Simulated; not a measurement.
Field gradients against strain in RbAu

```xyz
2
Lattice="4.0980 0.0000 0.0000 0.0000 4.0980 0.0000 0.0000 0.0000 4.0980" Properties=species:S:1:pos:R:3 pbc="T T T"
Rb    2.0490    2.0490    2.0490
Au    0.0000    0.0000    0.0000
```

Atom numbers follow the list: Rb1, Au2.

The structure is an experimental refinement, used without relaxation.

Level of theory: DFT, PBEsol, all-electron PAW with datasets made for the crystal, scalar-relativistic.

The runs use a Γ-centred 9×9×9 k mesh, Fermi–Dirac smearing of 0.05 eV, cutoff 240 eV (chosen by the program for this cell), no spin polarisation.

The strain is applied along the Cartesian axes of the cell as listed (the other components stay zero). Fractional coordinates are held (clamped ions).

The columns are Cartesian components of the electric field gradient at the nuclei, in 10²¹ V/m².

Spin–orbit coupling is left out, which moves gradients at and beside heavy atoms by some per cent and at worst by a factor of two.

Only quantities that a quadratic follows smoothly over the whole series are listed; rougher ones are left out.

```
εxx = εyy  Vzz at Rb1  Vzz at Au2
  -0.0200       -0.51        1.19
   0.0000        0.00        0.00
   0.0100        0.24       -0.55
   0.0200        0.46       -1.06
```

(1) Fit the series and give the gradient–strain slopes.

(2) One run, at εxx = εyy = -0.0100, is withheld. Predict its row.

Results:

(1) Least-squares fits y = p0 + p1 x + p2 x² to the rows give Vzz at Rb1: p1 = 24.3, p2 = -66; Vzz at Au2: p1 = -56.3, p2 = 170. The slopes p1 are in 10²¹ V/m² per unit strain, for clamped ions.

(2) The fits give -0.25, 0.58; the run gave -0.25, 0.58.

Cost: 5 timed runs behind this (inputs of 2 atoms) took 9.2 to 12 s of wall time each (median 9.7 s), on one thread of Arm Neoverse V2 or Intel Xeon Platinum 8488C (Sapphire Rapids). Launch command: `dft run input.yaml --threads 1 --pin off --max-ram 3072MiB --backend cpu --events-out ev --progress --plain --runs-dir out`. The hosts were shared, and the program was a development build.
